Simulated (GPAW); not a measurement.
# TiSi (Cmmm) in GPAW: equation of state

Aim: energy against volume of TiSi in PBE, for its equilibrium volume and stiffness.

Everything below comes from runs of GPAW 26.7.0. Logs are shortened: lines on timing, memory, paths and dates and some standing lists are left out, and cuts for length are marked. The log counts tension as positive stress, the text compression.

**1. The crystal as given**

The structure is orthorhombic, space group Cmmm (No. 65). The conventional cell has a = 3.632 Å, b = 4.235 Å, c = 3.804 Å, α = 90.00°, β = 90.00°, γ = 90.00°. Around Ti (site symmetry mmm) lie 8 Si at 2.63 to 2.85 Å and 4 Ti at 2.79 Å. Around Si (site symmetry mmm) lie 8 Ti at 2.63 to 2.85 Å and 4 Si at 2.79 Å.

The cell comes from a database or a generator and needn't be the stable form of this composition.

**2. Equation of state, PBE**

run.py

```python
from ase.eos import EquationOfState
from ase.io import Trajectory, read
from ase.units import GPa
from gpaw import GPAW, PW

atoms = read('POSCAR')

traj = Trajectory('eos.traj', 'w')
volumes, energies = [], []
for x in [0.94, 0.96, 0.98, 1.0, 1.02, 1.04, 1.06]:
    a = atoms.copy()
    a.set_cell(atoms.cell * x**(1 / 3), scale_atoms=True)
    calc = GPAW(mode=PW(600),
                xc='PBE',
                kpts={'size': (10, 10, 7), 'gamma': True},
                occupations={'name': 'fermi-dirac', 'width': 0.05},
                nbands=18,
                convergence={'density': 1e-05, 'energy': 1e-05},
                maxiter=150,
                txt=f'eos-{x:.2f}.txt')
    a.calc = calc
    energies.append(a.get_potential_energy(force_consistent=True))
    volumes.append(a.get_volume())
    p = -a.get_stress()[:3].mean() / GPa
    calc.write(f'eos-{x:.2f}.gpw')
    traj.write(a)
    print(f'{x:.2f} {volumes[-1]:10.4f} A^3 {energies[-1]:14.6f} eV {p:9.3f} GPa', flush=True)

v0, e0, B = EquationOfState(volumes, energies, eos='birchmurnaghan').fit()
print(f'V0 = {v0:.4f} A^3, E0 = {e0:.6f} eV, B0 = {B / GPa:.2f} GPa')
```

POSCAR

```
TiSi
1.0
    1.8161780000     -2.1176240000      0.0000000000
    1.8161780000      2.1176240000      0.0000000000
    0.0000000000      0.0000000000      3.8039340000
Ti Si
1 1
Direct
    0.5000000000      0.5000000000      0.0000000000
    0.0000000000      0.0000000000      0.5000000000
```

Potentials or basis: GPAW PAW data sets (gpaw-data 1.2.1), pw.

Command:

```console
$ OMP_NUM_THREADS=1 python run.py
```

The log of the run:

```text
__  _  _
 | _ |_)|_||  |
 |__||  | ||/\| - 26.7.0

Input parameters:
  mode=PW(ecut=600.0),
  convergence={'density': 1e-05, 'energy': 1e-05},
  kpts=MonkhorstPack(size=(10, 10, 7), gamma=True),
  maxiter=150,
  nbands=18,
  occupations=Occupations(name='fermi-dirac', width=0.05),
  xc=XC(name='PBE')

Diagonalizing LCAO Hamiltonian
Converting LCAO to pw mode

       Si

           Ti

Atoms  # Å, Bohr magnetons
|   | symbol |        x |        y |        z |    initial magnetic moments |
|---|--------|----------|----------|----------|-----------------------------|
| 0 |     Ti | 1.779103 | 0.000000 | 0.000000 | ( 0.0000,  0.0000,  0.0000) |
| 1 |     Si | 0.000000 | 0.000000 | 1.863140 | ( 0.0000,  0.0000,  0.0000) |

Unit cell  # Å
| periodic |        x |         y |        z |  lengths |    angles |
|----------|----------|-----------|----------|----------|-----------|
|      yes | 1.779103 | -2.074395 | 0.000000 | 2.732823 | 90.000000 |
|      yes | 1.779103 |  2.074395 | 0.000000 | 2.732823 | 90.000000 |
|      yes | 0.000000 |  0.000000 | 3.726281 | 3.726281 | 98.763987 |

Number of symmetries: 8
Symmetry operations  # r_c * U_cc + t_c -> r_c
|   | kind |            matrix            |
|---|------|------------------------------|
| 0 |  E   |  1, 0, 0,  0, 1, 0,  0, 0, 1 |
| 1 |  σ   |  1, 0, 0,  0, 1, 0,  0, 0,-1 |
| 2 |  σ   |  0, 1, 0,  1, 0, 0,  0, 0, 1 |
| 3 |  C2  |  0, 1, 0,  1, 0, 0,  0, 0,-1 |
| 4 |  σ   |  0,-1, 0, -1, 0, 0,  0, 0, 1 |
| 5 |  C2  |  0,-1, 0, -1, 0, 0,  0, 0,-1 |
| 6 |  C2  | -1, 0, 0,  0,-1, 0,  0, 0, 1 |
| 7 |  i   | -1, 0, 0,  0,-1, 0,  0, 0,-1 |

BZ-sampling:
  Number of BZ points: 700
  Number of IBZ points: 124

  Monkhorst-Pack size: [10, 10, 7]
  Monkhorst-Pack shift: [0.05, 0.05, 0.0]

K-points  # in reciprocal-cell coordinates
|     |                                coordinates |     weight |
|-----|--------------------------------------------|------------|
|   0 | (  0.00000000,   0.00000000,   0.00000000) | 0.00142857 |
|   1 | (  0.00000000,   0.00000000,   0.14285714) | 0.00285714 |
|   2 | (  0.00000000,   0.00000000,   0.28571429) | 0.00285714 |
|   3 | (  0.00000000,   0.00000000,   0.42857143) | 0.00285714 |
|   4 | (  0.10000000,  -0.10000000,   0.00000000) | 0.00285714 |
|   5 | (  0.10000000,  -0.10000000,   0.14285714) | 0.00571429 |
|   6 | (  0.10000000,  -0.10000000,   0.28571429) | 0.00571429 |
|   7 | (  0.10000000,  -0.10000000,   0.42857143) | 0.00571429 |
|   8 | (  0.10000000,   0.00000000,   0.00000000) | 0.00571429 |
|   9 | (  0.10000000,   0.00000000,   0.14285714) | 0.01142857 |
| ... |                                            |            |
| 123 | (  0.50000000,   0.50000000,   0.42857143) | 0.00285714 |

Plane wave coefficients: 933
Cutoff: 600.0 eV

Spin-components: 1 (collinear spins)
Bands:           18
Projectors:      11
Spin-degeneracy: 2
Datatype:        complex128

Parallelization:
  kpt:    1
  domain: 1
  band:   1

Density:
  Valence electrons: 16.0
  Components: 1
  Grid points: [16 16 24]
  Charge: 0.0  # |e|

Potential:
  Grid points: [16 16 24]

species:
  Ti:
    name:    Titanium
    Z:       22.0
    valence: 12
    core:    10
    charge:  0.0  # [|e|]
    compensation charges:
      type: gauss
      rc: 0.38  # [Å]
      lmax: 2
    cutoffs:
      filter: 2.23  # [Å]
      core: 1.02  # [Å]
    projectors
    | kind |    occ | energy [eV] | rcut [Å] |
    |------|--------|-------------|----------|
    |   3s |  2.000 |     -62.623 |    1.270 |
    |   4s |  2.000 |      -4.466 |    1.270 |
    |   3p |  6.000 |     -38.862 |    1.058 |
    |   4p |  0.000 |      -1.466 |    1.058 |
    |   3d |  2.000 |      -4.258 |    1.058 |
    |    d |        |      22.953 |    1.058 |

    Using partial waves for Ti as LCAO basis

  Si:
    name:    Silicon
    Z:       14.0
    valence: 4
    core:    10
    charge:  0.0  # [|e|]
    compensation charges:
      type: gauss
      rc: 0.33  # [Å]
      lmax: 2
    cutoffs:
      filter: 1.86  # [Å]
      core: 2.06  # [Å]
    projectors
    | kind |    occ | energy [eV] | rcut [Å] |
    |------|--------|-------------|----------|
    |   3s |  2.000 |     -10.812 |    1.058 |
    |   3p |  2.000 |      -4.081 |    1.058 |
    |    s |        |      16.399 |    1.058 |
    |    p |        |      23.130 |    1.058 |
    |    d |        |       0.000 |    1.058 |

    Using partial waves for Si as LCAO basis

Reference energy: -31110.358532  # eV

eigensolver:
  PPCG
  Converge bands: occupied
  niter=2

density mixing:
  MSR1-Mixer
  Pratt-step length: 0.05
  Maximum mixing coefficient: 0.75
  Old densities: 10
  SVD Regularization: 0.005
  Good broyden scale: 1.0
  Trust region scale: 1.0
  Backstep threshold: 4.0
  History deletion threshold: 6.0
  Fourier metric: weight=20.0, sigma=0.015

occupation numbers:
  Fermi-Dirac:
    width: 0.0500  # eV

poisson solver:
  ecut: 4800.0  # eV

xc functional:
  name: PBE with 2 nearest neighbor stencil

convergence criteria:
- Maximum integral of absolute [dens]ity change: 1e-05 electrons / valence electron
- Maximum [total energy] change in last 3 cyles: 1e-05 eV / valence electron
- Maximum integral of absolute [eigenst]ate change: 4e-08 eV^2 / valence electron
maximum number of iterations: 150

SCF iterations
|iter     | |      energy | eigst |  dens |
|---------|-|-------------|-------|-------|
|iter:   1| |  -13.193774 | +0.27 |       |
|iter:   2| |  -13.165747 | -2.74 | -1.24 |
|iter:   3| |  -13.063161 | -1.97 | -1.28 |
|iter:   4| |  -13.068654 | -2.92 | -1.82 |
|iter:   5| |  -13.067070 | -3.51 | -2.17 |
|iter:   6| |  -13.067313 | -4.16 | -2.41 |
|iter:   7| |  -13.067317 | -6.48 | -3.56 |
|iter:   8| |  -13.067318c| -7.34 | -3.99 |
|iter:   9| |  -13.067318c| -7.77c| -4.88 |
|iter:  10| |  -13.067318c| -8.70c| -5.85c|

Converged in 10 steps
Energy contributions relative to reference atoms: (reference = -31110.358532)

Energy contributions:
  Kinetic:          18.357198
  Coulomb:         -14.576550
  Zero:             -0.039228
  External:          0.000000
  Xc:              -16.804294
  Entropy:          -0.008889
  Spinorbit:         0.000000
  ----------------------------
  Free energy:     -13.071762
  Extrapolated:    -13.067318

dipole moment: (-7.732963, 0.000000, -11.819477)  # |e|*Ang

Fermi level: 10.581
Eigenvalues  # (at kpt = [0.000, 0.000, 0.000])
| band index |      eig [eV] | occ [0-2] |
|------------|---------------|-----------|
|          0 |       -45.936 |     2.000 |
|          1 |       -22.378 |     2.000 |
|          2 |       -21.910 |     2.000 |
|          3 |       -21.783 |     2.000 |
|          4 |        -1.471 |     2.000 |
|          5 |         8.053 |     2.000 |
[... 8 lines left out ...]
|         14 |        19.230 |     0.000 |
|         15 |        23.902 |     0.000 |
|        ... |               |           |
|         17 |        28.934 |     0.000 |

No gap
No difference between direct/indirect transitions

Stress tensor  # eV/Ang^3
|         x |         y |         z |
|-----------|-----------|-----------|
| -0.061582 |  0.000000 |  0.000000 |
|  0.000000 | -0.049697 |  0.000000 |
|  0.000000 |  0.000000 | -0.073296 |

# Writing to eos-0.94.gpw (mode='')
```

It took 4.1 min on 1 thread of Arm Neoverse V1, shared host; peak memory 0.28 GiB.

Results:

- Equilibrium volume: 14.70 Å³/atom
- Bulk modulus at fixed shape and positions: 137 GPa
- Pressure derivative of the bulk modulus: 4.0

Energy against volume, from the lowest point:
| volume (Å³/atom) | energy (meV/atom) |
| --- | --- |
| 13.752 | 29.27 |
| 14.045 | 13.49 |
| 14.337 | 3.90 |
| 14.630 | 0.00 |
| 14.922 | 1.20 |
| 15.215 | 7.04 |
| 15.508 | 17.02 |

Caveat: the cell was scaled at fixed shape and fractional positions, which overstates the stiffness of a crystal with free parameters, most of all of layers and chains.
